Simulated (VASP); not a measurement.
# BaZrO3 (Pm-3m) in VASP: a series of runs

One crystal, BaZrO3, is run at these levels: PBE; tasks: single point, relaxation of cell and atoms.

Program: VASP 6.6.1. These are calculated values, not measurements. Logs are shortened: lines on timing, memory, paths and dates and some standing lists are left out, and cuts for length are marked.

## Step 1: Starting point

It takes space group Pm-3m (No. 221, cubic). The conventional cell has a = 4.227 Å, b = 4.227 Å, c = 4.227 Å, α = 90.00°, β = 90.00°, γ = 90.00°. Ba (site symmetry m-3m) is surrounded by 12 O at 2.99 Å. Zr (site symmetry m-3m) has 6 O at 2.11 Å as nearest neighbours. O (site symmetry 4/mmm) has 2 Zr at 2.11 Å as nearest neighbours.

The cell is a database's computed one.

## Step 2: Single point, PBE

Contents of INCAR:

```
SYSTEM = BaZrO3
ALGO = Normal
EDIFF = 1E-7
ENCUT = 520
GGA = PE
ISIF = 2
ISMEAR = 0
LASPH = .TRUE.
LCHARG = .FALSE.
LREAL = .FALSE.
LWAVE = .FALSE.
NBANDS = 28
NELM = 80
PREC = Accurate
SIGMA = 0.02
```

Contents of KPOINTS:

```
k-points
0
G
  6 6 6
  0 0 0
```

Contents of POSCAR:

```
BaZrO3
1.0
    4.2268118248      0.0000000000      0.0000000000
    0.0000000000      4.2268118248      0.0000000000
    0.0000000000      0.0000000000      4.2268118248
Ba Zr O
1 1 3
Direct
    0.0000000000      0.0000000000      0.0000000000
    0.5000000000      0.5000000000      0.5000000000
    0.5000000000      0.0000000000      0.5000000000
    0.5000000000      0.5000000000      0.0000000000
    0.0000000000      0.5000000000      0.5000000000
```

Potentials or basis: VASP PAW PBE potentials, release 64 (Ba_sv, Zr_sv, O).

Run with:

```
> cat potpaw_PBE.64/Ba_sv/POTCAR potpaw_PBE.64/Zr_sv/POTCAR potpaw_PBE.64/O/POTCAR > POTCAR
> mpirun -np 1 vasp_std > vasp.out
```

OUTCAR:

```text
SYSTEM = BaZrO3
   EDIFF = 1E-7
   ENCUT = 520
   GGA = PE
   ISIF = 2
   ISMEAR = 0
   LASPH = .TRUE.
   LREAL = .FALSE.
   NELM = 80
   PREC = Accurate

 ion  position               nearest neighbor table
   1  0.000  0.000  0.000-   3 2.99   4 2.99   5 2.99   3 2.99   5 2.99   4 2.99   5 2.99   5 2.99
                             3 2.99   4 2.99   3 2.99   4 2.99   2 3.66   2 3.66   2 3.66   2 3.66
   2  0.500  0.500  0.500-   3 2.11   4 2.11   5 2.11   4 2.11   3 2.11   5 2.11   1 3.66   1 3.66
                             1 3.66   1 3.66   1 3.66   1 3.66   1 3.66   1 3.66
   3  0.500  0.000  0.500-   2 2.11   2 2.11   1 2.99   1 2.99   1 2.99   1 2.99
   4  0.500  0.500  0.000-   2 2.11   2 2.11   1 2.99   1 2.99   1 2.99   1 2.99
   5  0.000  0.500  0.500-   2 2.11   2 2.11   1 2.99   1 2.99   1 2.99   1 2.99

  LATTYP: Found a simple cubic cell.
 ALAT       =     4.2268118248

  Lattice vectors:

 A1 = (   4.2268118248,   0.0000000000,   0.0000000000)
 A2 = (   0.0000000000,   4.2268118248,   0.0000000000)
 A3 = (   0.0000000000,   0.0000000000,   4.2268118248)

Analysis of symmetry for initial positions (statically):
=====================================================================
 Subroutine PRICEL returns:
 Original cell was already a primitive cell.

 Routine SETGRP: Setting up the symmetry group for a
 simple cubic supercell.

 Subroutine GETGRP returns: Found 48 space group operations
 (whereof 48 operations were pure point group operations)
 out of a pool of 48 trial point group operations.

The static configuration has the point symmetry O_h .

Analysis of symmetry for dynamics (positions and initial velocities):
=====================================================================
 Subroutine PRICEL returns:
 Original cell was already a primitive cell.

 Routine SETGRP: Setting up the symmetry group for a
 simple cubic supercell.

 Subroutine GETGRP returns: Found 48 space group operations
 (whereof 48 operations were pure point group operations)
 out of a pool of 48 trial point group operations.

The dynamic configuration has the point symmetry O_h .

 Subroutine INISYM returns: Found 48 space group operations
 (whereof 48 operations are pure point group operations),
 and found     1 'primitive' translations

----------------------------------------------------------------------------------------

                                     Primitive cell

  volume of cell :      75.5160

  direct lattice vectors                    reciprocal lattice vectors
     4.226811825  0.000000000  0.000000000     0.236584935  0.000000000  0.000000000
     0.000000000  4.226811825  0.000000000     0.000000000  0.236584935  0.000000000
     0.000000000  0.000000000  4.226811825     0.000000000  0.000000000  0.236584935

  length of vectors
     4.226811825  4.226811825  4.226811825     0.236584935  0.236584935  0.236584935

  position of ions in fractional coordinates (direct lattice)
     0.000000000  0.000000000  0.000000000
     0.500000000  0.500000000  0.500000000
     0.500000000  0.000000000  0.500000000
     0.500000000  0.500000000  0.000000000
     0.000000000  0.500000000  0.500000000

  ion indices of the primitive-cell ions
   primitive index   ion index
                 1           1
                 2           2
                 3           3
                 4           4
                 5           5

----------------------------------------------------------------------------------------

 KPOINTS: k-points

Automatic generation of k-mesh.
 Grid dimensions read from file:
 generate k-points for:    6    6    6

 Generating k-lattice:

  Cartesian coordinates                     Fractional coordinates (reciprocal lattice)
     0.039430822  0.000000000  0.000000000     0.166666667  0.000000000  0.000000000
     0.000000000  0.039430822  0.000000000     0.000000000  0.166666667  0.000000000
     0.000000000  0.000000000  0.039430822     0.000000000  0.000000000  0.166666667

  Length of vectors
     0.039430822  0.039430822  0.039430822

  Shift w.r.t. Gamma in fractional coordinates (k-lattice)
     0.000000000  0.000000000  0.000000000

 Subroutine IBZKPT returns following result:
 ===========================================

 Found     20 irreducible k-points:

 Following reciprocal coordinates:
            Coordinates               Weight
  0.000000  0.000000  0.000000      1.000000
  0.166667  0.000000  0.000000      6.000000
  0.333333  0.000000  0.000000      6.000000
  0.500000  0.000000  0.000000      3.000000
  0.166667  0.166667  0.000000     12.000000
  0.333333  0.166667  0.000000     24.000000
[... 12 lines left out ...]
  0.500000  0.500000  0.333333      6.000000
  0.500000  0.500000  0.500000      1.000000
   k-points           NKPTS =     20   k-points in BZ     NKDIM =     20   number of bands    NBANDS=     28
   number of dos      NEDOS =    301   number of ions     NIONS =      5
   total plane-waves  NPLWV =  32768
   dimension x,y,z NGX =    32 NGY =   32 NGZ =   32
   dimension x,y,z NGXF=    64 NGYF=   64 NGZF=   64
   ions per type =               1   1   3
   NGX,Y,Z   is equivalent  to a cutoff of  12.59, 12.59, 12.59 a.u.
   NGXF,Y,Z  is equivalent  to a cutoff of  25.17, 25.17, 25.17 a.u.
 SYSTEM =  BaZrO3
   PREC   = accura    normal or accurate (medium, high low for compatibility)
   ISTART =      0    job   : 0-new  1-cont  2-samecut
   ICHARG =      2    charge: 1-file 2-atom 10-const
   ISPIN  =      1    spin polarized calculation?
   LNONCOLLINEAR =      F non collinear calculations
   LSORBIT =      F    spin-orbit coupling
   LASPH  =      T    aspherical Exc in radial PAW
   ENCUT  =  520.0 eV  38.22 Ry    6.18 a.u.   7.86  7.86  7.86*2*pi/ulx,y,z
   NELM   =     80;   NELMIN=  2; NELMDL= -5     # of ELM steps
   EDIFF  = 0.1E-06   stopping-criterion for ELM
   LREAL  =      F    real-space projection
   EDIFFG = 0.1E-05   stopping-criterion for IOM
   NSW    =      0    number of steps for IOM
   IBRION =     -1    ionic relax: 0-MD 1-quasi-New 2-CG
   NFREE  =      0    steps in history (QN), initial steepest desc. (CG)
   ISIF   =      2    stress and relaxation
   ISYM   =      2    0-nonsym 1-usesym 2-fastsym
   POTIM  = 0.5000    time-step for ionic-motion
   TEBEG  =    0.0;   TEEND  =   0.0 temperature during run
   PSTRESS=    0.0 pullay stress
   NELECT =      40.0000    total number of electrons
   NUPDOWN=      -1.0000    fix difference up-down
   EMIN   =  10.00;   EMAX   =-10.00  energy-range for DOS
   EFERMI =   0.00;   METHOD = LEGACY
   ISMEAR =     0;   SIGMA  =   0.02  broadening in eV -4-tet -1-fermi 0-gaus
   EFERMI_NEDOS =   21; number of points for ismear=-14 and -15
   IALGO  =     38    algorithm
   IMIX   =      4    mixing-type and parameters
     AMIX     =   0.40;   BMIX     =  1.00
     AMIX_MAG =   1.60;   BMIX_MAG =  1.00
  volume/ion in A,a.u.               =      15.10       101.92
  Fermi-wavevector in a.u.,A,eV,Ry     =   1.324591  2.503115 23.871996  1.754542
  Thomas-Fermi vector in A             =   2.454115
   LORBIT       =      0    0 simple, 1 ext, 2 COOP (PROOUT), +10 PAW based schemes
   GGA     = PE    functional components
   LHFCALC =     F    Hartree Fock is set to
   AEXX    =    0.0000 exact exchange contribution
   IVDW    =     0    specifies the selected vdW correction
   LEPSILON=     F    determine dielectric tensor
   LRPA    =     F    only Hartree local field effects (RPA)
 non-spin polarized calculation
 Gauss-broadening in eV      SIGMA  =   0.02
  energy-cutoff  :      520.00
  volume of cell :       75.52
 maximum number of plane-waves:      2054
 NGX is ok and might be reduce to    32
   NGX = 15   NGY = 15   NGZ = 15

 number of electron      39.9999986 magnetization

 Free energy of the ion-electron system (eV)
  ---------------------------------------------------
  ext. energy  EPLUGINS =         0.00000000
  ---------------------------------------------------
  free energy    TOTEN  =       -41.72333340 eV

  energy without entropy =      -41.72333340  energy(sigma->0) =      -41.72333340

 E-fermi :   3.8057     XC(G=0): -10.6440

 val. band max:        3.6104638031   @ k =   0.5000   0.5000   0.5000
 cond. band min:       6.7437042288   @ k =   0.0000   0.0000   0.0000
 fundamental gap:      3.1332404257
 Fermi energy:         3.8057190203

 k-point     1 :       0.0000    0.0000    0.0000
  band No.  band energies     occupation
      1     -43.5665      2.00000
      2     -21.7836      2.00000
      3     -21.6940      2.00000
      4     -21.6940      2.00000
      5     -21.6940      2.00000
      6     -12.7169      2.00000
[... 20 lines left out ...]
     27      10.7929      0.00000
     28      10.7929      0.00000

 k-point     2 :       0.1667    0.0000    0.0000
  band No.  band energies     occupation
      1     -43.5658      2.00000
      2     -21.8664      2.00000
      3     -21.6925      2.00000
      4     -21.6925      2.00000
      5     -21.6542      2.00000
      6     -12.7167      2.00000
[... 20 lines left out ...]
     27      10.7934      0.00000
     28      11.6422      0.00000

 k-point     3 :       0.3333    0.0000    0.0000
  band No.  band energies     occupation
      1     -43.5644      2.00000
      2     -21.9897      2.00000
      3     -21.6895      2.00000
      4     -21.6895      2.00000
      5     -21.6129      2.00000
      6     -12.8054      2.00000
[... 20 lines left out ...]
     27      11.0977      0.00000
     28      11.1945      0.00000

 k-point     4 :       0.5000    0.0000    0.0000
  band No.  band energies     occupation
      1     -43.5636      2.00000
      2     -22.0450      2.00000
      3     -21.6880      2.00000
      4     -21.6880      2.00000
      5     -21.5967      2.00000
      6     -12.8581      2.00000
[... 454 lines left out ...]
     27      11.7192      0.00000
     28      12.3896      0.00000

 k-point    19 :       0.5000    0.5000    0.3333
  band No.  band energies     occupation
      1     -43.5586      2.00000
      2     -21.9025      2.00000
      3     -21.9025      2.00000
      4     -21.8479      2.00000
      5     -21.6775      2.00000
      6     -11.8335      2.00000
[... 20 lines left out ...]
     27      11.9737      0.00000
     28      12.7050      0.00000

 k-point    20 :       0.5000    0.5000    0.5000
  band No.  band energies     occupation
      1     -43.5579      2.00000
      2     -21.9004      2.00000
      3     -21.9004      2.00000
      4     -21.9004      2.00000
      5     -21.6695      2.00000
      6     -11.5746      2.00000
[... 20 lines left out ...]
     27      12.5890      0.00000
     28      12.5890      0.00000

------------------------ aborting loop because EDIFF is reached ----------------------------------------

  FORCE on cell =-STRESS in cart. coord.  units (eV):
  Direction    XX          YY          ZZ          XY          YZ          ZX
  --------------------------------------------------------------------------------------
  -------------------------------------------------------------------------------------
  Total        0.4644239      0.4644239      0.4644239     -0.0000000      0.0000000     -0.0000000
  in kB        9.8534073      9.8534073      9.8534073     -0.0000000      0.0000000     -0.0000000
  external PRESSURE =       9.8534073 kB  Pullay stress =       0.0000000 kB

 VOLUME and BASIS-vectors are now :
 -----------------------------------------------------------------------------
  energy-cutoff  :      520.00
  volume of cell :       75.52
      direct lattice vectors                 reciprocal lattice vectors
     4.226811825  0.000000000  0.000000000     0.236584935  0.000000000  0.000000000
     0.000000000  4.226811825  0.000000000     0.000000000  0.236584935  0.000000000
     0.000000000  0.000000000  4.226811825     0.000000000  0.000000000  0.236584935

 POSITION                                       TOTAL-FORCE (eV/Angst)
 -----------------------------------------------------------------------------------
      0.00000      0.00000      0.00000         0.000000      0.000000      0.000000
      2.11341      2.11341      2.11341         0.000000      0.000000      0.000000
      2.11341      0.00000      2.11341         0.000000      0.000000      0.000000
      2.11341      2.11341      0.00000         0.000000      0.000000      0.000000
      0.00000      2.11341      2.11341         0.000000      0.000000      0.000000
 -----------------------------------------------------------------------------------
    total drift:                                0.000000     -0.000000     -0.000000

  FREE ENERGIE OF THE ION-ELECTRON SYSTEM (eV)
  ---------------------------------------------------
  free  energy   TOTEN  =       -41.7233333957 eV

  energy  without entropy=      -41.7233333957  energy(sigma->0) =      -41.72333340
```

Run time: 29 s. Hardware: 1 thread of Intel Xeon Platinum 8375C at 2.90GHz (Ice Lake), shared host; peak memory 0.19 GiB.

What came out:

```yaml
Free_energy: -41.7233 eV
Pressure: 1.0 GPa
Band_gap_on_the_k_mesh: 3.13 eV, indirect (least direct gap 3.38 eV)
```

Levels at points of the mesh, in eV from the valence-band top:
| k point | band 18 | band 19 | band 20 | band 21 | band 22 | band 23 |
| --- | --- | --- | --- | --- | --- | --- |
| (0.00, 0.00, 0.00) | -0.25 | -0.25 | -0.25 | 3.13 | 3.13 | 3.13 |
| (0.50, 0.00, 0.00) | -1.61 | -0.49 | -0.49 | 3.55 | 5.54 | 5.54 |
| (0.50, 0.50, 0.00) | -0.93 | -0.85 | -0.07 | 5.52 | 5.52 | 6.31 |
| (0.50, 0.50, 0.50) | 0.00 | 0.00 | 0.00 | 5.88 | 5.88 | 5.88 |

Caveat: spin-orbit coupling is left out, which moves the levels of the heavy elements. A k mesh can miss the band edges.

## Step 3: Relaxation of cell and atoms, PBE

This run uses another cell than the first one, of 14.95 Å³/atom, 0.990 times its volume.

Contents of INCAR:

```
SYSTEM = BaZrO3
ALGO = Normal
EDIFF = 1E-6
EDIFFG = -0.005
ENCUT = 600
GGA = PE
IBRION = 2
ISIF = 3
ISMEAR = 0
LASPH = .TRUE.
LCHARG = .FALSE.
LREAL = .FALSE.
LWAVE = .FALSE.
NELM = 60
NSW = 100
PREC = Accurate
SIGMA = 0.02
```

KPOINTS is that of step 2.

POSCAR, as its differences from that of step 2:

```diff
@@ -2,5 +2,5 @@
 1.0
-    4.2268118248      0.0000000000      0.0000000000
-    0.0000000000      4.2268118248      0.0000000000
-    0.0000000000      0.0000000000      4.2268118248
+    4.2123871500      0.0000000000      0.0000000000
+    0.0000000000      4.2123871500      0.0000000000
+    0.0000000000      0.0000000000      4.2123871500
 Ba Zr O
```

Potentials or basis: VASP PAW PBE potentials, release 64 (Ba_sv, Zr_sv, O).

Run with:

```
> cat potpaw_PBE.64/Ba_sv/POTCAR potpaw_PBE.64/Zr_sv/POTCAR potpaw_PBE.64/O/POTCAR > POTCAR
> mpirun -np 1 vasp_std > vasp.out
```

It took 93 s on 1 thread of Intel Xeon Platinum 8375C at 2.90GHz (Ice Lake), shared host; peak memory 0.24 GiB.

It converged, with:

```
Free energy                            : -41.7305 eV
Relaxed volume                         : 15.19 Å³/atom
Relaxed cell                           : a = 4.235 Å, b = 4.235 Å, c = 4.235 Å, α = 90.00°, β = 90.00°, γ = 90.00°
Space group after relaxing (to 0.05 Å) : Pm-3m (No. 221)
Energy gained by relaxing              : 1.8 meV/atom
Ionic steps                            : 3
Pressure after relaxing                : 0.0 GPa
Band gap on the k mesh                 : 3.12 eV, indirect (least direct gap 3.38 eV)
```

The path:
| step | energy change (eV) | largest force (eV/Å) | pressure (GPa) | volume (Å³) |
| --- | --- | --- | --- | --- |
| 1 | 0.0000 | 0.0000 | 2.44 | 74.75 |
| 2 | 0.0010 | 0.0000 | -2.43 | 77.23 |
| 3 | -0.0090 | 0.0000 | 0.00 | 75.94 |

Final structure:
```
Ba Zr O
1.0
     4.23476    0.00000    0.00000
     0.00000    4.23476    0.00000
     0.00000    0.00000    4.23476
Ba Zr O
1 1 3
Direct
  0.00000 0.00000 0.00000
  0.50000 0.50000 0.50000
  0.50000 0.00000 0.50000
  0.50000 0.50000 0.00000
  0.00000 0.50000 0.50000
```

Levels at points of the mesh, in eV from the valence-band top:
```csv
k point,band 17,band 18,band 19,band 20,band 21,band 22,band 23,band 24
"(0.00, 0.00, 0.00)",-0.94,-0.26,-0.26,-0.26,3.12,3.12,3.12,4.62
"(0.50, 0.00, 0.00)",-1.69,-1.60,-0.49,-0.49,3.54,5.51,5.51,6.32
"(0.50, 0.50, 0.00)",-0.93,-0.93,-0.86,-0.07,5.48,5.48,6.28,6.31
"(0.50, 0.50, 0.50)",-2.52,0.00,0.00,0.00,5.86,5.86,5.86,6.73
```

Caveat: spin-orbit coupling is left out, which moves the levels of the heavy elements.

[end of part 1 of 2]
